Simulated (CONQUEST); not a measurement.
Write the native input for CONQUEST 1.3 that does the following.

- Task: single point
- Functional: PBE
- Potentials or basis: PseudoDojo NC PBE, DZP, multi-site functions of range 3 bohr, grid cutoff 120 Ha
- k mesh: 7 × 6 × 3
- Occupations: fermi-dirac, width 0.05 eV
- Spin: no spin polarisation
- Solver: diagonalisation
- SCF tolerance: 1e-06

The system is GeSe.

```
Se Ge
1.0
     3.82000    0.00000    0.00000
     0.00000    4.38000    0.00000
     0.00000    0.00000   10.79000
Se Ge
4 4
Direct
  0.25738 0.50945 0.14429
  0.24965 0.99825 0.64440
  0.74077 0.00189 0.34970
  0.74619 0.48771 0.84708
  0.25006 0.11325 0.87801
  0.25097 0.39055 0.37794
  0.76046 0.61234 0.61839
  0.75127 0.89092 0.12025
```

The cell isn't the ideal one: atoms moved at random, drawn with an rms of 0.05 Å.

These files were run (other wordings do the same):

Conquest_input

```
IO.Title GeSe
IO.Coordinates coords.dat
IO.FractionalAtomicCoords T
IO.Iprint 2
IO.Iprint_init 1
General.NumberOfSpecies 2
General.PseudopotentialType hamann
AtomMove.TypeOfRun static
AtomMove.FullStress T
Grid.GridCutoff 120
DM.SolutionMethod diagon
Diag.MPMesh T
Diag.GammaCentred T
Diag.MPMeshX 7
Diag.MPMeshY 6
Diag.MPMeshZ 3
Diag.kT 0.00183747
minE.SCTolerance 1e-6
Basis.MultisiteSF T
Multisite.LFD T
Multisite.Smear T
SC.MaxIters 100
IO.AtomChargeOutput T
%block ChemicalSpeciesLabel
1 78.960 Se
2 72.610 Ge
%endblock
%block Se
Atom.NumberOfSupports 9
Atom.MultisiteRange 3
Atom.LFDRange 3
%endblock
%block Ge
Atom.NumberOfSupports 9
Atom.MultisiteRange 3
Atom.LFDRange 3
%endblock
```

coords.dat

```
    7.2187537961     0.0000000000     0.0000000000
    0.0000000000     8.2770004259     0.0000000000
    0.0000000000     0.0000000000    20.3901448847
8
  0.2573780000   0.5094460000   0.1442870000 1 T T T
  0.2496460000   0.9982460000   0.6444000000 1 T T T
  0.7407670000   0.0018940000   0.3497010000 1 T T T
  0.7461920000   0.4877110000   0.8470840000 1 T T T
  0.2500610000   0.1132480000   0.8780050000 2 T T T
  0.2509740000   0.3905470000   0.3779380000 2 T T T
  0.7604610000   0.6123370000   0.6183890000 2 T T T
  0.7512700000   0.8909190000   0.1202450000 2 T T T
```

Potentials or basis: PseudoDojo NC PBE, DZP, multi-site functions of range 3 bohr, grid cutoff 120 Ha.

Launch:

```console
$ Conquest
```

Results of the run:

```yaml
Pressure: 4.7 GPa
Largest_force: 1.435 eV/Å
Band_gap_on_the_k_mesh: 1.39 eV, direct
Mulliken_charges: Se -0.71, -0.70, -0.72; Ge +0.72, +0.70, +0.71, +0.73 e
```

Caveat: Mulliken charges move with the basis; multi-site functions contract the basis, which raises the energy a little and makes forces and stress less exact; an odd mesh through Γ misses points on the zone boundary, where band edges often lie; the basis of atomic orbitals isn't converged, which shifts pressures, moduli and gaps.

Wall time 71 s on 1 thread of Intel(R) Xeon(R) 6975P-C (Granite Rapids), with other jobs on the host, peak memory 1.3 GiB.
